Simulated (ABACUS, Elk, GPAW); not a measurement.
# The equilibrium volume of ZnS

**What was measured.** The equilibrium volume of ZnS (F-43m) is reported as 19.8 Å³/atom (pmc:11595366, doi:10.3390/ma17225622). The runs below try to reproduce it.

```cif
data_structure
_symmetry_space_group_name_H-M 'P 1'
_symmetry_Int_Tables_number 1
_cell_length_a 3.8212
_cell_length_b 3.8212
_cell_length_c 3.8212
_cell_angle_alpha 60.000
_cell_angle_beta 60.000
_cell_angle_gamma 60.000
_cell_volume 39.45
loop_
_atom_site_label
_atom_site_type_symbol
_atom_site_fract_x
_atom_site_fract_y
_atom_site_fract_z
_atom_site_occupancy
Zn1 Zn 0.75000 0.75000 0.75000 1
S1 S 0.00000 0.00000 0.00000 1
```

| rung | level | program and potentials | cutoff (eV) | k mesh | smearing | core time | chip | equilibrium volume (Å³/atom) | miss | notes |
| --- | --- | --- | --- | --- | --- | --- | --- | --- | --- | --- |
| GGA + dispersion | revPBE+D3(zero damping) | GPAW, the program's PAW data sets (release 1.2.1) made for this functional | 600 | 7 × 7 × 7 | fermi-dirac 0.05 | 59 s | Intel Xeon Platinum 8488C Sapphire Rapids | 19.28 | -2.6 % | - |
| GGA + dispersion | PBEsol+D4 | GPAW, PAW data sets generated for this functional | 600 | 7 × 7 × 7 | fermi-dirac 0.05 | 63 s | Intel Xeon Platinum 8488C Sapphire Rapids | 18.88 | -4.6 % | - |
| GGA | SOGGA | GPAW, PAW data sets generated for this functional | 600 | 7 × 7 × 7 | fermi-dirac 0.05 | 89 s | Arm Neoverse V1 | 19.18 | -3.1 % | - |
| GGA + dispersion | PBE+D3(zero damping) | GPAW, GPAW PAW data sets (gpaw-data 1.2.1) | 600 | 7 × 7 × 7 | fermi-dirac 0.05 | 91 s | Arm Neoverse V1 | 19.50 | -1.5 % | - |
| GGA + dispersion | PBEsol+D3(zero damping) | GPAW, PAW data sets generated for this functional | 600 | 7 × 7 × 7 | fermi-dirac 0.05 | 96 s | Intel Xeon Platinum 8259CL Skylake/Cascade Lake | 18.72 | -5.5 % | - |
| GGA | PBEsol | GPAW, PAW data sets generated for this functional | 600 | 9 × 9 × 9 | fermi-dirac 0.05 | 98 s | AMD EPYC 7R43 Zen 3 | 19.22 | -2.9 % | - |
| GGA | PW91 | GPAW, PAW data sets generated for this functional | 600 | 7 × 7 × 7 | fermi-dirac 0.05 | 1.8 min | Intel Xeon Platinum 8259CL Skylake/Cascade Lake | 20.08 | +1.4 % | - |
| GGA | PBEsol | ABACUS, PseudoDojo NC SR 0.4.1 PBEsol standard, plane waves | 1143 | 9 × 9 × 9 | fermi-dirac 0.05 | - | - | 19.20 | -3.0 % | - |
| GGA | PBE | GPAW, SG15 ONCV 1.2 | 1100 | 7 × 7 × 7 | fermi-dirac 0.05 | 3.4 min | Intel Xeon Platinum 8259CL Skylake/Cascade Lake | 20.22 | +2.1 % | - |
| GGA | PBEsol | Elk, all-electron APW+lo, large basis | - | 9 × 9 × 9 | fermi-dirac 0.05 | - | - | 19.22 | -2.9 % | - |

Times are single runs on shared hosts and different chips, so they are rough; meshes, cutoffs and the tasks' sizes weigh on the time. Task: equation of state. All rows: no spin polarisation. Smearing widths are in eV. Meshes differ between rows, which moves values too. Meshes are those of the run's cell of 2 atoms unless a note names another. Misses use the values as printed. Runs on faulty files, with rough fits or with known faults for this quantity aren't shown. No row holds spin-orbit coupling.

By rung: GGA + dispersion 18.72 to 19.50; GGA 19.18 to 20.22 (Å³/atom). Measured: 19.8 Å³/atom (pmc:11595366, doi:10.3390/ma17225622). Closest is PW91 (+1.4 %), and PBE misses by +2.1 % on plain settings. The runs are for a static lattice, while measurements hold temperature and zero-point motion.
